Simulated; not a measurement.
## GaAsO4 — electric field gradients

The cell is a refined structure from the COD, taken as it stands.

Space group P3_121 (No. 152); a = 4.9942, c = 11.3816 Å, γ = 120.00°.

```csv
site,Wyckoff,site symmetry,x,y,z
Ga,3a,.2.,0.4509,0.0000,0.3333
As,3b,.2.,0.4493,0.0000,0.8333
O7,6c,1,0.3991,0.3168,0.3836
O13,6c,1,0.3982,0.2943,0.8721
```

One atom of each set is listed.

Method: Kohn–Sham DFT, PBE, plane waves and PAW, scalar-relativistic, 420 eV cutoff, Γ-centred 5×5×2 k-points, Fermi–Dirac smearing 0.02 eV.

C_Q = eQV_zz/h, which is 24.18 MHz for Q = 1 b and V_zz = 10²¹ V/m²; η = (V_xx − V_yy)/V_zz. ν_Q = 3|C_Q|/[2I(2I − 1)].

⁷¹Ga: I = 3/2, Q = 107.0 mb; ⁷⁵As: I = 3/2, Q = 311.0 mb; O-17: I = 5/2, Q = -25.58 mb. Quadrupole moments are those of Pyykkö's year-2017 table.

Q: Which values are expected at the nuclei?

A: 

```csv
site,atoms,first shell,C_Q (MHz),η,ν_Q (MHz)
Ga,3,4 O at 1.82–1.83 Å,-5.36,0.98,2.68
As,3,4 O at 1.67–1.68 Å,-7.37,0.85,3.68
O7,6,"1 As at 1.68 Å, 1 Ga at 1.82 Å, angle 130°",-8.43,0.48,1.26
O13,6,"1 As at 1.67 Å, 1 Ga at 1.83 Å, angle 129°",-8.44,0.43,1.27
```

At O7 V_zz points along the shorter of its two bonds, to As (within 12°).

The calculated pressure of 9 GPa (PBE) comes largely from the unrelaxed atoms: it is 2.7 GPa once they are relaxed in the same cell. The largest force is 0.8 eV/Å, so the atoms aren't at the calculated equilibrium and relaxing them would move these values. Where η is near 1 the sign of V_zz means little.

Of two timed runs behind this (inputs of 18 atoms), the shorter took 29 s of wall time and the longer 79 s, on one thread of Arm Neoverse V2. Launch command: `dft run input.yaml --threads 1 --pin off --max-ram 2560MiB --backend cpu --events-out ev --progress --plain --runs-dir out`. The hosts were shared with other jobs. The program was a development build.
